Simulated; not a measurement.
Relax this structure to zero stress and force, keeping its symmetry:

```
Y Al Si
1.0
     4.20489    0.00000    0.00000
    -2.10244    3.64154    0.00000
     0.00000    0.00000    6.57821
Y Al Si
1 2 2
Cartesian
  0.0000 0.0000 0.0000
  0.0000 2.4277 4.2414
  2.1024 1.2138 2.3368
  0.0000 2.4277 1.7083
  2.1024 1.2138 4.8699
```

Method: DFT PBE+D3(BJ), scalar-relativistic, plane waves, PAW.

Settings: cutoff 420 eV, Γ-centred mesh 12×12×6 on the computed 5-atom cell, Gaussian smearing of 0.10 eV; no spin polarisation.

Problem. What does it relax to?

Solution. The volume decreases by 0.70 Å³/atom to 19.44 Å³/atom, and the energy falls by 6.5 meV/atom. Final structure:
```yaml
crystal:
  lattice:
    - [4.15465, 0.00000, 0.00000]
    - [-2.07733, 3.59803, 0.00000]
    - [0.00000, 0.00000, 6.50313]
  atoms:
    - { symbol: Y, position: [0.00000, 0.00000, 0.00000] }
    - { symbol: Al, position: [0.33333, 0.66667, 0.64419] }
    - { symbol: Al, position: [0.66667, 0.33333, 0.35581] }
    - { symbol: Si, position: [0.33333, 0.66667, 0.25803] }
    - { symbol: Si, position: [0.66667, 0.33333, 0.74197] }
```

Course of the relaxation (steps run on the plane waves of an earlier cell, and the basis is chosen afresh near the end, so energy and pressure can step there; trial steps that raised the energy were taken back; energies are free energies):

| step | E − E_final (meV/atom) | largest force component (eV/Å) | P (GPa) | V (Å³/atom) |
| --- | --- | --- | --- | --- |
| 1 | 6.5 | 0.012 | -2.83 | 20.15 |
| 2 | 3.0 | 0.251 | 1.10 | 19.14 |
| 3 | 0.0 | 0.043 | 0.01 | 19.44 |
| 4 | -0.1 | 0.003 | -0.02 | 19.44 |
| 5 | 0.0 | 0.003 | -0.03 | 19.44 |

Cost: 1 run of about 2.1 core-minutes, on Intel Xeon Processor @ 2.50GHz (Skylake/Cascade Lake) (shared hosts).